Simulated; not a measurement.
The cell is COD entry 9009127, as deposited and not checked against the literature; nothing was relaxed.

Below is the log of a run of the program.

```
basis.fft_grid_basis auto: the FFT boxes are laid along the combinations [[1, 0, -1], [0, 1, -1], [0, 0, 1]] of the cell's own vectors, 4.256, 4.256 and 6.790 Å long. The dense box has 30×30×48 points. Along the cell's own vectors, as sized, it would have 48×48×48, 2.56 times as many. Of the 12 symmetry operations that the crystal satisfies within crystal.symmetry.tolerance (time reversal apart; of a slab, those that keep its plane) the dense box along the cell's own vectors carries 12, and the one as laid loses 8 of those. basis.fft_grid_basis: typed keeps the cell's own vectors: state it where this run's energies or levels are differenced outside the engine with another run's, or held beside a run that keeps those vectors.
Cs: output.efg is read without spin–orbit coupling, which moves field gradients at and beside such atoms by some per cent and up to a factor of two; PAW files take it under magnetization.noncollinear and magnetization.spin_orbit
Engine: dft
Pseudopotentials: kind: paw
Pseudopotential: Cs, paw, valence charge 9, recommended cutoff 420 eV (normal)
Pseudopotential: O, paw, valence charge 6, recommended cutoff 420 eV (normal)
Functional definition: PBE
  parameter kappa = 0.804
  parameter beta = 0.06672455060314922
  exchange = pbe_x(kappa = kappa, mu = beta*pi^2/3)
  correlation = pbe_c(beta = beta)
Crystal: 3 atoms, lattice volume = 99.297 Å³
Basis set: ecut = 420 eV, 1941 PW (Γ), FFT grids on a1−a3, a2−a3, a3, exchange–correlation on 60×60×96 points (8 copies of the dense FFT grid, shifted against one another)
Bands: 16, of which v1, the nominal top of the filled ones, is band 12 counted from 1 (11 counted from 0)
Symmetry: 12 space group operations
Space group: R-3m (ITA 166), of the structure as read, at distance tolerance 4.6e-5 Å
k-points: 44 of 343
Non-local potential: Cs, projectors of the file, l = 0: 3, l = 1: 2, l = 2: 2, l = 3: 2
Non-local potential: O, projectors of the file, l = 0: 2, l = 1: 2, l = 2: 1
PAW form: soft (Blöchl's): semilocal exchange-correlation on the pseudo side does not see the compensation charge
PAW one-centre angular grid: Cs, 194 points (default); XC on 64 Gauss nodes
PAW one-centre angular grid: O, 110 points (default); XC on 64 Gauss nodes
Initial density: superposition of atomic densities (neutral atoms: chi_scale 0, normalization atom), corrected by the library's trained network
Initial wavefunctions: pseudopotential atomic-orbital guess
Functional: x = pbe(κ = 0.804, μ = 0.2195149727645171), c = pbe(β = 0.06672455060314922)
SCF iter   1: F=—  HF=-11909.385773 eV  |F-HF|=—  |Δ(HF+E_count)|=         —  Δρ=3.84e-3  dr2=2.23e-2  ethr=1.77e-3  ⟨swp⟩=7.9  Hψ=4323  notcnv=0
preconditioner: auto → none  [insulator: Δε(μ)=1.063 eV  Ē_g=10.171 eV  σ=0.010 eV  W_gap=1.00  n_scr=16 (ndim 8)  ℏωp=16.7 eV  f_vac=0.046  D(μ)=0.00/eV (n_scr^D=0)  ε∞_Penn≈3.7]
SCF iter   2: F=—  HF=-11909.392382 eV  |F-HF|=—  |Δ(HF+E_count)|=   6.61e-3  Δρ=7.49e-3  dr2=6.10e-2  ethr=9.28e-5  ⟨swp⟩=2.8  Hψ=1742  notcnv=0
SCF iter   3: F=—  HF=-11909.382246 eV  |F-HF|=—  |Δ(HF+E_count)|=   1.01e-2  Δρ=6.40e-4  dr2=5.93e-4  ethr=9.28e-5  ⟨swp⟩=2.1  Hψ=1314  notcnv=0
SCF iter   4: F=—  HF=-11909.382477 eV  |F-HF|=—  |Δ(HF+E_count)|=   2.31e-4  Δρ=3.05e-4  dr2=3.47e-4  ethr=2.47e-6  ⟨swp⟩=2.1  Hψ=1520  notcnv=0
SCF iter   5: F=—  HF=-11909.382373 eV  |F-HF|=—  |Δ(HF+E_count)|=   1.04e-4  Δρ=8.70e-5  dr2=1.83e-5  ethr=1.44e-6  ⟨swp⟩=2.1  Hψ=976  notcnv=0
SCF iter   6: F=—  HF=-11909.382375 eV  |F-HF|=—  |Δ(HF+E_count)|=   1.92e-6  Δρ=1.51e-5  dr2=2.76e-7  ethr=7.64e-8  ⟨swp⟩=2.1  Hψ=1077  notcnv=0
SCF iter   7: F=—  HF=-11909.382376 eV  |F-HF|=—  |Δ(HF+E_count)|=   5.83e-7  Δρ=5.90e-6  dr2=1.07e-7  ethr=4.17e-10  ⟨swp⟩=6.2  Hψ=3459  notcnv=0
SCF iter   8: F=-11909.382376 eV  HF=-11909.382376 eV  |F-HF|=1.66e-9  |Δ(HF+E_count)|=   2.15e-8  Δρ=8.11e-7  dr2=2.19e-9  ethr=4.17e-10  ⟨swp⟩=4.0  Hψ=2415  notcnv=0
SCF 1 converged in 8 iterations: F = -11909.382376 eV  dr2 = 2.19e-9
  greatest PAW one-centre occupation: 0.928 electrons in one spin orbital (limit 2), on the Cs atom at site 1 (counted from 0), in its partial waves of l = 0
NSCF: frozen V_eff on 65 k-points
SCF converged after 8 iterations
Free energy (F): -11909.382376 eV
Harris-Foulkes:  -11909.382376 eV  (|F-HF|=1.66e-9)
Internal energy: -11909.382376 eV  (E = F + TS)
E sigma→0 (E₀):  -11909.382376 eV
Fermi energy:    6.861734 eV
--- Per-component energies (eV) ---
  E_band       = -66.115554
  E_kinetic    = 461.481000
  E_local      = -954.739887  (includes V_loc(G=0)·N_el)
  E_nonlocal   = 108.689377
  E_hartree    = 372.610099
  E_xc         = -424.948336
  E_vxc        = -350.554720  (∫ρ·V_xc dr)
  E_paw        = -10290.796493  (= ΣΔE_a)
  E_vpaw       = -76.215233  (= ΣTr[D̂ρ^β])
  E_aug_tail   = 0.002350  (compensation charges beyond the density's cutoff)
  E_ewald      = -1181.680486
  E_smearing   = -0.000000  (= −TS)
  E_closure    = 0.000000  (closes the sum)
  Σ components = -11909.382376   (vs F -11909.382376, Δ=0.00e0)
--- Forces (eV/Å), atoms counted from 1 ---
  atom   1  Cs     0.00000000     0.00000000    -0.02138452
  atom   2  Cs     0.00000000    -0.00000000     0.02138452
  atom   3  O      0.00000000     0.00000000     0.00000000
  max |Σ_I F_I| component: 1.05e-30 eV/Å
--- Stress (GPa, compression-positive) ---
        0.745137       0.000000      -0.000000
        0.000000       0.745137      -0.000000
       -0.000000      -0.000000       1.380166
  P = ⅓ Tr σ = 0.9568 GPa (9.568 kbar)
--- PAW observables at the nuclei: V_zz in 10²¹ V/m², potentials from the cell's mean, atoms counted from 1 ---
  atom   1  Cs V_zz =    +7.122953   η = 0.0000   by run symmetry: allowed
            electrostatic potential = -9375.227075 V   contact ρ = 1900622.584435 e/Å³
  atom   2  Cs V_zz =    +7.122953   η = 0.0000   by run symmetry: allowed
            electrostatic potential = -9375.227075 V   contact ρ = 1900622.584435 e/Å³
  atom   3  O  V_zz =    +0.276455   η = 0.0000   by run symmetry: allowed
            electrostatic potential = -625.321852 V   contact ρ = 2159.086188 e/Å³
--- Band table (eV; the first three rows and the last of 44) ---
  k-point 0: bands = ["-15.3777", "-15.0227", "-8.3866", "-2.7222", "-1.7079", "-1.7079", "-1.4552", "-1.4552", "-1.3059", "5.3646", "5.6736", "5.6736", "7.4374", "9.8974", "11.0110", "11.0110"]
  k-point 1: bands = ["-15.3379", "-15.0184", "-8.4116", "-2.7126", "-1.9186", "-1.7607", "-1.5545", "-1.5027", "-1.3685", "5.5197", "5.6626", "5.7541", "7.9834", "9.9517", "10.6536", "11.1854"]
  k-point 2: bands = ["-15.2380", "-15.0169", "-8.4754", "-2.6289", "-2.2801", "-1.8727", "-1.8377", "-1.6081", "-1.5746", "5.6440", "5.9165", "6.0183", "8.6897", "9.9794", "10.4650", "10.8412"]
  k-point 43: bands = ["-15.2498", "-15.1145", "-8.4035", "-2.2756", "-2.0550", "-1.7557", "-1.7552", "-1.5498", "-1.5101", "5.5222", "5.7579", "5.7842", "8.6826", "9.8117", "10.1561", "11.0093"]
--- Löwdin populations: 3 sites ---
  site symbol       q [e]
     0     Cs      8.1360
     1     Cs      8.1360
     2      O      7.2905
  spilling = 0.018230 (of n_electrons = 24.000000)
--- Bader charges: 3 sites ---
  site symbol  charge [e]  shift [e]
     0     Cs      0.6855     0.0000
     1     Cs      0.6855     0.0000
     2      O     -1.3711     0.0000
  estimated error of the sums over rays = 3.6e-4 e
```

The cell and starting positions:

```
CELL_PARAMETERS angstrom
2.12800 1.22860 6.33000
-2.12800 1.22860 6.33000
0.00000 -2.45720 6.33000
ATOMIC_POSITIONS crystal
Cs 0.25600 0.25600 0.25600
Cs 0.74400 0.74400 0.74400
O 0.00000 0.00000 0.00000
```

Parts of the input that the log doesn't repeat:

```yaml
  band_path:
    path:
      - [0.0, 0.0, 0.0]
      - [0.5, 0.5, 0.5]
      - [0.8082189251, 0.1917810749, 0.5]
      - [0.5, -0.1917810749, 0.1917810749]
      - [0.5, 0.0, 0.0]
      - [0.0, 0.0, 0.0]
      - [0.3458905375, -0.3458905375, 0.0]
      - [0.6541094625, 0.0, 0.3458905375]
      - [0.5, 0.0, 0.5]
    npoints: 8
output:
  forces: true
  stress: true
  eigenvalues: true
  efg: { contact_densities: true }
  populations: true
  bader: true
  dos: { projected: true, de: 0.2, e_range: [-14, 8] }
```

Question: Write the input that produced this log.

Answer: 
```yaml
crystal:
  lattice:
    - [2.1279991083, 1.228600858, 6.33]
    - [-2.1279991083, 1.228600858, 6.33]
    - [0.0, -2.457201716, 6.33]
  atoms:
    - { symbol: Cs, position: [0.256, 0.256, 0.256] }
    - { symbol: Cs, position: [0.744, 0.744, 0.744] }
    - { symbol: O, position: [0.0, 0.0, 0.0] }
kpoints:
  mp_grid: { grid: [7, 7, 7] }
  band_path:
    path:
      - [0.0, 0.0, 0.0]
      - [0.5, 0.5, 0.5]
      - [0.8082189251, 0.1917810749, 0.5]
      - [0.5, -0.1917810749, 0.1917810749]
      - [0.5, 0.0, 0.0]
      - [0.0, 0.0, 0.0]
      - [0.3458905375, -0.3458905375, 0.0]
      - [0.6541094625, 0.0, 0.3458905375]
      - [0.5, 0.0, 0.5]
    npoints: 8
scf:
  occupations: { method: fermi_dirac, width: 0.01 }
hamiltonian:
  xc: pbe
  pseudopotentials: { kind: paw }
output:
  forces: true
  stress: true
  eigenvalues: true
  efg: { contact_densities: true }
  populations: true
  bader: true
  dos: { projected: true, de: 0.2, e_range: [-14, 8] }
```
This is the input that was run; digits and keys that the log doesn't show could differ in an equivalent one.

The run behind this (3 atoms in its input) took 30 s of wall time on one thread (processor not recorded). The program was a development build.
